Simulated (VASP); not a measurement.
# TiTe (P6_3/mmc) in VASP: settings compared

The runs below take TiTe through equation of state, phonons, with PBEsol, LDA.

All numbers are computed with VASP 6.6.1; they aren't measurements. Logs are shortened: lines on timing, memory, paths and dates and some standing lists are left out, and cuts for length are marked.

## (1) Starting point

It takes space group P6_3/mmc (No. 194, hexagonal). Conventional cell: a = 3.842 Å, b = 3.842 Å, c = 6.403 Å, α = 90.00°, β = 90.00°, γ = 120.00°. Te (site symmetry -6m2) is surrounded by 6 Ti at 2.74 Å. Around Ti (site symmetry -3m) lie 6 Te at 2.74 Å.

## (2) Equation of state, PBEsol, 19.85 Å³/atom

The input, INCAR:

```
PREC = Accurate
ENCUT = 900
EDIFF = 1E-8
ISMEAR = 0
SIGMA = 0.02
LREAL = F
LASPH = T
NELM = 100
ALGO = Normal
ISIF = 2
LWAVE = F
LCHARG = F
GGA = PS
ADDGRID = F
```

The input, KPOINTS:

```
Automatic mesh
0
Gamma
  8 8 5
```

The input, POSCAR:

```
TiTe
1.0
    3.8031892657      0.0000000000      0.0000000000
   -1.9015946329      3.2936585195      0.0000000000
    0.0000000000      0.0000000000      6.3383188101
Te Ti
2 2
Direct
    0.6666666667      0.3333333333      0.7500000000
    0.3333333333      0.6666666667      0.2500000000
    0.0000000000      0.0000000000      0.5000000000
    0.0000000000      0.0000000000      0.0000000000
```

Potentials or basis: VASP PAW PBE potentials, release 64 (Te, Ti_sv).

Command:

```
> cat potpaw_PBE.64/Te/POTCAR potpaw_PBE.64/Ti_sv/POTCAR > POTCAR
> mpirun -np 1 vasp_std > vasp.out
```

OUTCAR:

```text
PREC = Accurate
   ENCUT = 900
   EDIFF = 1E-8
   ISMEAR = 0
   LREAL = F
   LASPH = T
   NELM = 100
   ISIF = 2
   GGA = PS

 ion  position               nearest neighbor table
   1  0.667  0.333  0.750-   3 2.71   4 2.71   3 2.71   4 2.71   3 2.71   4 2.71
   2  0.333  0.667  0.250-   3 2.71   4 2.71   3 2.71   4 2.71   3 2.71   4 2.71
   3  0.000  0.000  0.500-   1 2.71   2 2.71   1 2.71   2 2.71   1 2.71   2 2.71
   4  0.000  0.000  0.000-   1 2.71   2 2.71   1 2.71   2 2.71   1 2.71   2 2.71

  LATTYP: Found a hexagonal cell.
 ALAT       =     3.8031892657
 C/A-ratio  =     1.6665799063

  Lattice vectors:

 A1 = (   3.8031892657,   0.0000000000,   0.0000000000)
 A2 = (  -1.9015946329,   3.2936585195,   0.0000000000)
 A3 = (   0.0000000000,   0.0000000000,   6.3383188101)

Analysis of symmetry for initial positions (statically):
=====================================================================
 Subroutine PRICEL returns:
 Original cell was already a primitive cell.

 Routine SETGRP: Setting up the symmetry group for a
 hexagonal supercell.

 Subroutine GETGRP returns: Found 24 space group operations
 (whereof 12 operations were pure point group operations)
 out of a pool of 24 trial point group operations.

The static configuration has the point symmetry D_3d.
 The point group associated with its full space group is D_6h.

Analysis of symmetry for dynamics (positions and initial velocities):
=====================================================================
 Subroutine PRICEL returns:
 Original cell was already a primitive cell.

 Routine SETGRP: Setting up the symmetry group for a
 hexagonal supercell.

 Subroutine GETGRP returns: Found 24 space group operations
 (whereof 12 operations were pure point group operations)
 out of a pool of 24 trial point group operations.

The dynamic configuration has the point symmetry D_3d.
 The point group associated with its full space group is D_6h.

 Subroutine INISYM returns: Found 24 space group operations
 (whereof 12 operations are pure point group operations),
 and found     1 'primitive' translations

----------------------------------------------------------------------------------------

                                     Primitive cell

  volume of cell :      79.3964

  direct lattice vectors                    reciprocal lattice vectors
     3.803189266  0.000000000  0.000000000     0.262937217  0.151806873  0.000000000
    -1.901594633  3.293658520  0.000000000     0.000000000  0.303613746  0.000000000
     0.000000000  0.000000000  6.338318810     0.000000000  0.000000000  0.157770543

  length of vectors
     3.803189266  3.803189266  6.338318810     0.303613746  0.303613746  0.157770543

  position of ions in fractional coordinates (direct lattice)
     0.666666667  0.333333333  0.750000000
     0.333333333  0.666666667  0.250000000
     0.000000000  0.000000000  0.500000000
     0.000000000  0.000000000  0.000000000

  ion indices of the primitive-cell ions
   primitive index   ion index
                 1           1
                 2           2
                 3           3
                 4           4

----------------------------------------------------------------------------------------

 KPOINTS: Automatic mesh

Automatic generation of k-mesh.
 Grid dimensions read from file:
 generate k-points for:    8    8    5

 Generating k-lattice:

  Cartesian coordinates                     Fractional coordinates (reciprocal lattice)
     0.032867152  0.018975859  0.000000000     0.125000000  0.000000000  0.000000000
     0.000000000  0.037951718  0.000000000     0.000000000  0.125000000  0.000000000
     0.000000000  0.000000000  0.031554109     0.000000000  0.000000000  0.200000000

  Length of vectors
     0.037951718  0.037951718  0.031554109

  Shift w.r.t. Gamma in fractional coordinates (k-lattice)
     0.000000000  0.000000000  0.000000000

 Subroutine IBZKPT returns following result:
 ===========================================

 Found     30 irreducible k-points:

 Following reciprocal coordinates:
            Coordinates               Weight
  0.000000  0.000000  0.000000      1.000000
  0.125000  0.000000  0.000000      6.000000
  0.250000  0.000000  0.000000      6.000000
  0.375000  0.000000  0.000000      6.000000
  0.500000  0.000000  0.000000      3.000000
  0.125000  0.125000  0.000000      6.000000
[... 16 lines left out ...]
  0.250000  0.000000  0.400000     12.000000
  0.375000  0.000000  0.400000     12.000000
 [... further k-points ...]
   k-points           NKPTS =     30   k-points in BZ     NKDIM =     30   number of bands    NBANDS=     22
   number of dos      NEDOS =    301   number of ions     NIONS =      4
   total plane-waves  NPLWV = 102400
   dimension x,y,z NGX =    40 NGY =   40 NGZ =   64
   dimension x,y,z NGXF=    80 NGYF=   80 NGZF=  128
   ions per type =               2   2
   NGX,Y,Z   is equivalent  to a cutoff of  17.48, 17.48, 16.79 a.u.
   NGXF,Y,Z  is equivalent  to a cutoff of  34.97, 34.97, 33.57 a.u.
 SYSTEM =  unknown system
   PREC   = accura    normal or accurate (medium, high low for compatibility)
   ISTART =      0    job   : 0-new  1-cont  2-samecut
   ICHARG =      2    charge: 1-file 2-atom 10-const
   ISPIN  =      1    spin polarized calculation?
   LNONCOLLINEAR =      F non collinear calculations
   LSORBIT =      F    spin-orbit coupling
   LASPH  =      T    aspherical Exc in radial PAW
   ENCUT  =  900.0 eV  66.15 Ry    8.13 a.u.   9.30  9.30 15.50*2*pi/ulx,y,z
   NELM   =    100;   NELMIN=  2; NELMDL= -5     # of ELM steps
   EDIFF  = 0.1E-07   stopping-criterion for ELM
   LREAL  =      F    real-space projection
   EDIFFG = 0.1E-06   stopping-criterion for IOM
   NSW    =      0    number of steps for IOM
   IBRION =     -1    ionic relax: 0-MD 1-quasi-New 2-CG
   NFREE  =      0    steps in history (QN), initial steepest desc. (CG)
   ISIF   =      2    stress and relaxation
   ISYM   =      2    0-nonsym 1-usesym 2-fastsym
   POTIM  = 0.5000    time-step for ionic-motion
   TEBEG  =    0.0;   TEEND  =   0.0 temperature during run
   PSTRESS=    0.0 pullay stress
   NELECT =      36.0000    total number of electrons
   NUPDOWN=      -1.0000    fix difference up-down
   EMIN   =  10.00;   EMAX   =-10.00  energy-range for DOS
   EFERMI =   0.00;   METHOD = LEGACY
   ISMEAR =     0;   SIGMA  =   0.02  broadening in eV -4-tet -1-fermi 0-gaus
   EFERMI_NEDOS =   21; number of points for ismear=-14 and -15
   IALGO  =     38    algorithm
   IMIX   =      4    mixing-type and parameters
     AMIX     =   0.40;   BMIX     =  1.00
     AMIX_MAG =   1.60;   BMIX_MAG =  1.00
  volume/ion in A,a.u.               =      19.85       133.95
  Fermi-wavevector in a.u.,A,eV,Ry     =   1.257695  2.376700 21.521664  1.581798
  Thomas-Fermi vector in A             =   2.391342
   LORBIT       =      0    0 simple, 1 ext, 2 COOP (PROOUT), +10 PAW based schemes
   GGA     = PS    functional components
   LHFCALC =     F    Hartree Fock is set to
   AEXX    =    0.0000 exact exchange contribution
   IVDW    =     0    specifies the selected vdW correction
   LEPSILON=     F    determine dielectric tensor
   LRPA    =     F    only Hartree local field effects (RPA)
 non-spin polarized calculation
 Gauss-broadening in eV      SIGMA  =   0.02
  energy-cutoff  :      900.00
  volume of cell :       79.40
 maximum number of plane-waves:      4921
 NGX is ok and might be reduce to    40
   NGX = 19   NGY = 19   NGZ = 31

 number of electron      36.0000001 magnetization

 Free energy of the ion-electron system (eV)
  ---------------------------------------------------
  ext. energy  EPLUGINS =         0.00000000
  ---------------------------------------------------
  free energy    TOTEN  =       -26.11075071 eV

  energy without entropy =      -26.11023756  energy(sigma->0) =      -26.11049413

 E-fermi :  10.5060     XC(G=0): -11.3067

 val. band max:       10.4982643656   @ k =   0.1250   0.0000   0.0000
 cond. band min:      10.5241135549   @ k =   0.3750   0.1250   0.0000
 fundamental gap:      0.0258491894
 Fermi energy:        10.5059615987

 k-point     1 :       0.0000    0.0000    0.0000
  band No.  band energies     occupation
      1     -46.5283      2.00000
      2     -46.5116      2.00000
      3     -22.9878      2.00000
      4     -22.9878      2.00000
      5     -22.9816      2.00000
      6     -22.9671      2.00000
[... 14 lines left out ...]
     21      10.0371      2.00000
     22      11.4762      0.00000

 k-point     2 :       0.1250    0.0000    0.0000
  band No.  band energies     occupation
      1     -46.5278      2.00000
      2     -46.5112      2.00000
      3     -22.9961      2.00000
      4     -22.9898      2.00000
      5     -22.9790      2.00000
      6     -22.9736      2.00000
[... 14 lines left out ...]
     21      10.8101      0.00000
     22      11.4673      0.00000

 k-point     3 :       0.2500    0.0000    0.0000
  band No.  band energies     occupation
      1     -46.5265      2.00000
      2     -46.5100      2.00000
      3     -23.0160      2.00000
      4     -22.9945      2.00000
      5     -22.9894      2.00000
      6     -22.9726      2.00000
[... 14 lines left out ...]
     21      11.3064      0.00000
     22      11.4629      0.00000

 k-point     4 :       0.3750    0.0000    0.0000
  band No.  band energies     occupation
      1     -46.5252      2.00000
      2     -46.5088      2.00000
      3     -23.0358      2.00000
      4     -23.0051      2.00000
      5     -22.9992      2.00000
      6     -22.9744      2.00000
[... 14 lines left out ...]
     21      11.2721      0.00000
     22      11.5465      0.00000

 k-point     5 :       0.5000    0.0000    0.0000
  band No.  band energies     occupation
      1     -46.5247      2.00000
      2     -46.5083      2.00000
      3     -23.0439      2.00000
      4     -23.0115      2.00000
      5     -23.0012      2.00000
      6     -22.9757      2.00000
[... 14 lines left out ...]
     21      11.3396      0.00000
     22      11.6728      0.00000

 k-point     6 :       0.1250    0.1250    0.0000
  band No.  band energies     occupation
      1     -46.5269      2.00000
      2     -46.5103      2.00000
      3     -23.0092      2.00000
      4     -22.9941      2.00000
      5     -22.9840      2.00000
      6     -22.9744      2.00000
[... 14 lines left out ...]
     21      11.1330      0.00000
     22      11.4287      0.00000

 k-point     7 :       0.2500    0.1250    0.0000
  band No.  band energies     occupation
      1     -46.5256      2.00000
      2     -46.5091      2.00000
      3     -23.0270      2.00000
      4     -23.0008      2.00000
      5     -22.9980      2.00000
      6     -22.9760      2.00000
[... 324 lines left out ...]
      6     -22.9928      2.00000
[... 14 lines left out ...]
     21      11.4497      0.00000
     22      11.4844      0.00000

 k-point    21 :       0.0000    0.0000    0.4000
  band No.  band energies     occupation
      1     -46.5226      2.00000
      2     -46.5174      2.00000
      3     -22.9807      2.00000
      4     -22.9807      2.00000
      5     -22.9742      2.00000
      6     -22.9742      2.00000
[... 14 lines left out ...]
     21      10.6110      0.00000
     22      11.2650      0.00000

 k-point    22 :       0.1250    0.0000    0.4000
  band No.  band energies     occupation
      1     -46.5221      2.00000
      2     -46.5169      2.00000
      3     -22.9884      2.00000
      4     -22.9824      2.00000
      5     -22.9815      2.00000
      6     -22.9758      2.00000
[... 14 lines left out ...]
     21      10.9754      0.00000
     22      11.5070      0.00000

 k-point    23 :       0.2500    0.0000    0.4000
  band No.  band energies     occupation
      1     -46.5208      2.00000
      2     -46.5157      2.00000
      3     -23.0069      2.00000
      4     -22.9987      2.00000
      5     -22.9865      2.00000
      6     -22.9794      2.00000
[... 14 lines left out ...]
     21      11.5107      0.00000
     22      11.7932      0.00000

 k-point    24 :       0.3750    0.0000    0.4000
  band No.  band energies     occupation
      1     -46.5196      2.00000
      2     -46.5145      2.00000
      3     -23.0252      2.00000
      4     -23.0157      2.00000
      5     -22.9907      2.00000
      6     -22.9830      2.00000
[... 14 lines left out ...]
     21      11.5013      0.00000
     22      11.7645      0.00000

 [... further k-points ...]

------------------------ aborting loop because EDIFF is reached ----------------------------------------

  FORCE on cell =-STRESS in cart. coord.  units (eV):
  Direction    XX          YY          ZZ          XY          YZ          ZX
  --------------------------------------------------------------------------------------
  -------------------------------------------------------------------------------------
  Total        2.3926129      2.3926129      5.8614916     -0.0000000      0.0000000      0.0000000
  in kB       48.2816873     48.2816873    118.2818593     -0.0000000      0.0000000      0.0000000
  external PRESSURE =      71.6150780 kB  Pullay stress =       0.0000000 kB

 VOLUME and BASIS-vectors are now :
 -----------------------------------------------------------------------------
  energy-cutoff  :      900.00
  volume of cell :       79.40
      direct lattice vectors                 reciprocal lattice vectors
     3.803189266  0.000000000  0.000000000     0.262937217  0.151806873  0.000000000
    -1.901594633  3.293658520  0.000000000     0.000000000  0.303613746  0.000000000
     0.000000000  0.000000000  6.338318810     0.000000000  0.000000000  0.157770543

 POSITION                                       TOTAL-FORCE (eV/Angst)
 -----------------------------------------------------------------------------------
      1.90159      1.09789      4.75374         0.000000     -0.000000      0.000000
     -0.00000      2.19577      1.58458        -0.000000      0.000000      0.000000
      0.00000      0.00000      3.16916        -0.000000     -0.000000      0.000000
      0.00000      0.00000      0.00000        -0.000000     -0.000000      0.000000
 -----------------------------------------------------------------------------------
    total drift:                               -0.000000      0.000000     -0.000000

  FREE ENERGIE OF THE ION-ELECTRON SYSTEM (eV)
  ---------------------------------------------------
  free  energy   TOTEN  =       -26.1107507052 eV

  energy  without entropy=      -26.1102375627  energy(sigma->0) =      -26.11049413
```

It took 69 s on 1 thread of Intel Xeon 6975P-C (Granite Rapids), shared host; peak memory 0.38 GiB.

What came out:

```
Free energy            : -26.1108 eV
Pressure               : 7.2 GPa
Band gap on the k mesh : none (metal or under the smearing width)
```

Caveat: the PAW data sets were made with another functional, which shifts forces and pressure a little.

## (3) Equation of state, PBEsol, 21.08 Å³/atom

INCAR is that of step 2.

KPOINTS is that of step 2.

The input, POSCAR:

```
TiTe
1.0
    3.8800420780      0.0000000000      0.0000000000
   -1.9400210390      3.3602150073      0.0000000000
    0.0000000000      0.0000000000      6.4664001628
Te Ti
2 2
Direct
    0.6666666667      0.3333333333      0.7500000000
    0.3333333333      0.6666666667      0.2500000000
    0.0000000000      0.0000000000      0.5000000000
    0.0000000000      0.0000000000      0.0000000000
```

Potentials or basis: VASP PAW PBE potentials, release 64 (Te, Ti_sv).

Command:

```
> cat potpaw_PBE.64/Te/POTCAR potpaw_PBE.64/Ti_sv/POTCAR > POTCAR
> mpirun -np 1 vasp_std > vasp.out
```

It took 71 s on 1 thread of Intel Xeon 6975P-C (Granite Rapids), shared host; peak memory 0.38 GiB.

Results (log left out):

```
Free energy            : -26.2226 eV
Pressure               : 0.5 GPa
Band gap on the k mesh : none (metal or under the smearing width)
```

Caveat: the PAW data sets were made with another functional, which shifts forces and pressure a little.

## (4) Equation of state, PBEsol, 19.85 Å³/atom

The input, INCAR:

```
PREC = Accurate
ENCUT = 300
EDIFF = 1E-6
ISMEAR = 0
SIGMA = 0.05
LREAL = F
LASPH = T
NELM = 100
ALGO = Normal
ISIF = 2
LWAVE = F
LCHARG = F
GGA = PS
ADDGRID = F
```

The input, KPOINTS:

```
Automatic mesh
0
Gamma
  3 3 2
```

The input, POSCAR:

```
TiTe
1.0
    3.8031892657      0.0000000000      0.0000000000
   -1.9015946329      3.2936585195      0.0000000000
    0.0000000000      0.0000000000      6.3383188101
Te Ti
2 2
Direct
    0.6666666667      0.3333333333      0.7500000000
    0.3333333333      0.6666666667      0.2500000000
    0.0000000000      0.0000000000      0.5000000000
    0.0000000000      0.0000000000      0.0000000000
```

Command:

```
> cat potpaw_PBE.64/Te/POTCAR potpaw_PBE.64/Ti_sv/POTCAR > POTCAR
> mpirun -np 1 vasp_std > vasp.out
```

Wall time 4.4 s (1 thread of Intel Xeon 6975P-C (Granite Rapids), shared host); peak memory 0.15 GiB.

These settings aren't checked as converged: the numbers below hold their error.

What came out:

```
Free energy            : -26.0295 eV
Band gap on the k mesh : none (metal or under the smearing width)
```

Caveat: the k mesh is coarse (spacing up to 0.64 Å⁻¹), so the values aren't converged; the cutoff is under 1.25 times the usual one of these potentials, so pressure, stress and relaxed cells hold a basis-set (Pulay) error; the PAW data sets were made with another functional, which shifts forces and pressure a little.

## (5) Equation of state, PBEsol, 21.08 Å³/atom

INCAR is that of step 4.

KPOINTS is that of step 4.

The input, POSCAR:

```
TiTe
1.0
    3.8800420780      0.0000000000      0.0000000000
   -1.9400210390      3.3602150073      0.0000000000
    0.0000000000      0.0000000000      6.4664001628
Te Ti
2 2
Direct
    0.6666666667      0.3333333333      0.7500000000
    0.3333333333      0.6666666667      0.2500000000
    0.0000000000      0.0000000000      0.5000000000
    0.0000000000      0.0000000000      0.0000000000
```

Command:

```
> cat potpaw_PBE.64/Te/POTCAR potpaw_PBE.64/Ti_sv/POTCAR > POTCAR
> mpirun -np 1 vasp_std > vasp.out
```

Run time: 4.7 s. Hardware: 1 thread of Intel Xeon 6975P-C (Granite Rapids), shared host; peak memory 0.15 GiB.

These settings aren't checked as converged: the numbers below hold their error.

What came out:

- Free energy: -26.1603 eV
- Band gap on the k mesh: none (metal or under the smearing width)

Caveat: the k mesh is coarse (spacing up to 0.62 Å⁻¹), so the values aren't converged; the cutoff is under 1.25 times the usual one of these potentials, so pressure, stress and relaxed cells hold a basis-set (Pulay) error; the PAW data sets were made with another functional, which shifts forces and pressure a little.

## (6) Equation of state, PBEsol, 19.85 Å³/atom

Edit INCAR of step 5 so:

```diff
@@ -1,3 +1,3 @@
 PREC = Accurate
-ENCUT = 300
+ENCUT = 350
 EDIFF = 1E-6
```

KPOINTS is that of step 5.

The input, POSCAR:

```
TiTe
1.0
    3.8031892657      0.0000000000      0.0000000000
   -1.9015946329      3.2936585195      0.0000000000
    0.0000000000      0.0000000000      6.3383188101
Te Ti
2 2
Direct
    0.6666666667      0.3333333333      0.7500000000
    0.3333333333      0.6666666667      0.2500000000
    0.0000000000      0.0000000000      0.5000000000
    0.0000000000      0.0000000000      0.0000000000
```

Potentials or basis: VASP PAW PBE potentials, release 64 (Te, Ti_sv).

Command:

```
> cat potpaw_PBE.64/Te/POTCAR potpaw_PBE.64/Ti_sv/POTCAR > POTCAR
> mpirun -np 1 vasp_std > vasp.out
```

Run time: 4.6 s. Hardware: 1 thread of Intel Xeon 6975P-C (Granite Rapids), shared host; peak memory 0.15 GiB.

These settings aren't checked as converged: the numbers below hold their error.

What came out:

| Item | Value |
| --- | --- |
| Free energy | -26.0253 eV |
| Pressure | 7.5 GPa |
| Band gap on the k mesh | none (metal or under the smearing width) |

Caveat: the k mesh is coarse (spacing up to 0.64 Å⁻¹), so the values aren't converged; the PAW data sets were made with another functional, which shifts forces and pressure a little.

(Continued in part 2 of 14.)
